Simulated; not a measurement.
VPt$_{3}$ (Pm-3m)

Theory: DFT PBE, scalar-relativistic, plane waves, PAW.

Cutoff 420 eV; k points 12×12×12 on the computed 4-atom cell (Γ-centred); Gaussian smearing, width 0.10 eV; collinear spin from starting moments 1.6 0 0 0 μB.

The structure is relaxed at this level of theory with its symmetry kept. Whether it is the stable form of this composition wasn't checked.

```
V Pt
1.0
     3.91906    0.00000    0.00000
     0.00000    3.91906    0.00000
     0.00000    0.00000    3.91906
V Pt
1 3
Cartesian
  0.0000 0.0000 0.0000
  0.0000 1.9595 1.9595
  1.9595 0.0000 1.9595
  1.9595 1.9595 0.0000
```

Formation energy from the elements' standard states (uncorrected)?

-0.441 eV/atom.

Density of states at the Fermi level?

5.21 states/eV per cell.

Löwdin character within 0.5 eV of the Fermi level?

V 3d 51 %, Pt 5d 45 %.

Bulk modulus?

239 GPa.

Its pressure derivative?

5.2.

Bader charges (e)?

V (1 in the cell) 1.33, Pt (3 in the cell) -0.44.

Total moment?

1.29 μB per cell.

Site moments (μB; atoms counted from 1 over the whole cell)?

V (atom 1) 1.45, Pt (atom 2) -0.09, Pt (atom 3) -0.09, Pt (atom 4) -0.09.

Spin-orbit coupling is left out, which matters for the bands of heavy elements.

Only this magnetic start was tried.

Cost: 9 runs of about 4 core-minutes in all, on Intel Xeon 6975P-C (Granite Rapids) (shared hosts).